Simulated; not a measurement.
# How much do the gradients of AlN with Ti replacing Al depend on the method?

Cell: a supercell of AlN (wurtzite type, P6_3mc) built from an entry of the Crystallography Open Database (COD), with the ions relaxed around the defect (PBE).

```
CELL_PARAMETERS angstrom
6.22600 0.00000 0.00000
-3.11300 5.39187 0.00000
0.00000 0.00000 9.96200
ATOMIC_POSITIONS crystal
Ti 0.16667 0.33333 0.99265
Al 0.16667 0.33333 0.50015
Al 0.16778 0.83389 0.00151
Al 0.16570 0.83285 0.49970
Al 0.66611 0.33222 0.00151
Al 0.66715 0.33430 0.49970
Al 0.66611 0.83389 0.00151
Al 0.66715 0.83285 0.49970
Al 0.33336 0.16664 0.25177
Al 0.33507 0.16493 0.74742
Al 0.33336 0.66672 0.25177
Al 0.33507 0.67015 0.74742
Al 0.83328 0.16664 0.25177
Al 0.82985 0.16493 0.74742
Al 0.83333 0.66667 0.25011
Al 0.83333 0.66667 0.75045
N 0.16667 0.33333 0.19791
N 0.16667 0.33333 0.69323
N 0.16715 0.83357 0.19190
N 0.16477 0.83238 0.68968
N 0.66643 0.33285 0.19190
N 0.66762 0.33523 0.68968
N 0.66643 0.83357 0.19190
N 0.66762 0.83238 0.68968
N 0.33364 0.16636 0.44264
N 0.34061 0.15939 0.93712
N 0.33364 0.66728 0.44264
N 0.34061 0.68121 0.93712
N 0.83272 0.16636 0.44264
N 0.81879 0.15939 0.93712
N 0.83333 0.66667 0.44026
N 0.83333 0.66667 0.94212
```

Atom numbers follow the list; atoms alike are taken as one site, whose name carries the number of the first.

First run. The numbers come from a DFT calculation (PBE, plane waves and PAW, scalar-relativistic, collinear spin, 420 eV cutoff, Γ-centred 4×4×2 k-points, Fermi–Dirac smearing 0.01 eV). Start moments as typed (μB): 1 on each Ti, none on the rest.

| site | atom | V_zz (10²¹ V/m²) | η | m (μB) |
| --- | --- | --- | --- | --- |
| Ti | 1 | 1.15 | 0.00 | 0.56 |
| Al3 | 3 | -0.68 | 0.40 | 0.00 |
| Al5 | 5 | -0.68 | 0.40 | 0.00 |
| Al9 | 9 | 0.53 | 0.78 | 0.00 |
| Al11 | 11 | 0.53 | 0.78 | 0.00 |
| Al10 | 10 | 0.78 | 0.39 | 0.00 |
| Al12 | 12 | 0.78 | 0.39 | 0.00 |
| N17 | 17 | -0.72 | 0.00 | 0.00 |
| N19 | 19 | -0.11 | 0.07 | 0.00 |
| N21 | 21 | -0.11 | 0.07 | 0.00 |
| N20 | 20 | -0.24 | 0.47 | 0.00 |
| N25 | 25 | -0.22 | 0.58 | 0.00 |
| N26 | 26 | -1.76 | 0.09 | -0.01 |
| N28 | 28 | -1.76 | 0.09 | -0.01 |

Second run. The same atoms and settings, except that the functional is r2SCAN and the cutoff is 500 eV.

**Question.** What does the second run give?

**Answer.** 

```json
{"site": "Ti", "atom": "1", "V_zz": "6.84", "η": "0.60", "change of V_zz": "–", "m (μB)": "0.61"}
{"site": "Al3", "atom": "3", "V_zz": "-0.64", "η": "0.77", "change of V_zz": "+0.04", "m (μB)": "0.00"}
{"site": "Al5", "atom": "5", "V_zz": "-0.55", "η": "0.47", "change of V_zz": "+0.13", "m (μB)": "0.00"}
{"site": "Al9", "atom": "9", "V_zz": "-0.55", "η": "0.99", "change of V_zz": "–", "m (μB)": "0.00"}
{"site": "Al11", "atom": "11", "V_zz": "0.51", "η": "0.52", "change of V_zz": "-0.02", "m (μB)": "0.00"}
{"site": "Al10", "atom": "10", "V_zz": "0.64", "η": "0.49", "change of V_zz": "-0.14", "m (μB)": "0.00"}
{"site": "Al12", "atom": "12", "V_zz": "0.84", "η": "0.39", "change of V_zz": "+0.06", "m (μB)": "0.00"}
{"site": "N17", "atom": "17", "V_zz": "0.93", "η": "0.70", "change of V_zz": "–", "m (μB)": "0.00"}
{"site": "N19", "atom": "19", "V_zz": "-0.12", "η": "0.27", "change of V_zz": "-0.01", "m (μB)": "0.00"}
{"site": "N21", "atom": "21", "V_zz": "-0.064", "η": "0.90", "change of V_zz": "+0.04", "m (μB)": "0.00"}
{"site": "N20", "atom": "20", "V_zz": "-0.26", "η": "0.52", "change of V_zz": "-0.02", "m (μB)": "0.00"}
{"site": "N25", "atom": "25", "V_zz": "-0.27", "η": "0.43", "change of V_zz": "-0.05", "m (μB)": "0.00"}
{"site": "N26", "atom": "26", "V_zz": "-1.77", "η": "0.48", "change of V_zz": "-0.01", "m (μB)": "0.00"}
{"site": "N28", "atom": "28", "V_zz": "-1.88", "η": "0.26", "change of V_zz": "-0.12", "m (μB)": "-0.01"}
```

The largest change of V_zz along a kept axis is on Al10, from 0.78 to 0.64. The whole tensor moves most on Ti, by 7.00 along its most changed direction. Where |V_zz| stays above 0.1 and the axes keep their order, η moves most on N26, from 0.09 to 0.48. On N28 V_xx and V_yy change places (or their axes turn by over 50°), so the two values of η hide a larger change. On Ti, N17, Al9 the largest principal value lies along another axis in the second run, so the two V_zz can't be compared directly. The table leaves out 10 of the 24 sites, with |V_zz| up to 0.98; their tensors move by 0.05 at most along any direction. The statements above cover all sites. The first run finds no gap above 0.1 eV, the second does.

The defect repeats with the cell of 32 atoms, so it feels its images: sites between two images don't show the values beside a lone defect, and zeros or small values of η there can come from the images' arrangement. Al and N carry a gradient in the pure host already, so the values there aren't the defect's effect alone.
For the first run: The centre was started off its lattice site, so that it could distort. The defect cell has no gap above 0.1 eV on its mesh, so the values can hang on the smearing and the k-mesh. The cell keeps the host's lattice, where the PBE pressure is 6 GPa.
For the second run: The electronic state that the run reached has lower symmetry than the atoms (orbital or charge order), so like atoms can differ and cubic sites can carry a gradient. The program didn't check the stability of this electronic state in full, so a lower one may lie near. With these PAW files V_zz is typically within 2 to 3 % of all-electron values, but misses above 10 % occur on Al. With a gap of 0.3 eV on this mesh, small gradients can still move by 0.1 × 10²¹ V/m² or more as the k-mesh gets denser.

Timing: of two timed runs behind this (inputs of 32 atoms), the shorter needed 36 s of wall time and the longer 2.3 min, on 4 threads of Intel Xeon 6975P-C (Granite Rapids). Launch command: `dft run input.yaml --threads 4 --pin off --max-ram 8192MiB --backend cpu --events-out ev --progress --plain --runs-dir out`. The machines were shared with other jobs. The program was a development build.
